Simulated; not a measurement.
# Structures of SrP2Rh2: which is lowest?

Plane-wave DFT with scalar-relativistic PAW potentials, cutoff 420 eV, Γ-centred meshes chosen by cell and gap, Gaussian smearing with energies taken to zero width. Every cell was relaxed (cell and atoms) in a run of its own, within the symmetry of its start. Functional: PBE.

Relaxed structures (starts from databases or built by putting these elements on another compound's sites):
A. P-3m1, 5 atoms in the computed cell, a = 3.954 Å, c = 7.060 Å; sites (symmetry × multiplicity) Sr -3m. × 1, P 3m. × 2, Rh 3m. × 2; start: built
B. I4/mmm, 5 atoms in the computed cell, a = 3.955 Å, c = 11.924 Å; sites (symmetry × multiplicity) Sr 4/mmm × 2, P 4mm × 4, Rh -4m2 × 4; start: database

Problem. Rank them by energy. Could pressure change the order?

Solution.
| structure | group | E − E(lowest) (meV/atom) | V (Å³/atom) | gap on mesh (eV) |
| --- | --- | --- | --- | --- |
| B | I4/mmm | 0.0 | 18.65 | 0.00 |
| A | P-3m1 | 41 | 19.12 | 0.00 |

B is lowest, 41 meV/atom under A. The lowest is also the densest of these, so pressure wouldn't bring one of the others in at first order. Other structures may lie lower than all of these, and vibrations aren't counted.

Time and hardware: of two timed runs behind this (PBE cell relaxation; inputs of 5 atoms), the shorter took 77 s of wall time and the longer 2.1 min, on one thread of Arm Neoverse V1 (where recorded). Some hosts were shared with other jobs. The program was a development build.
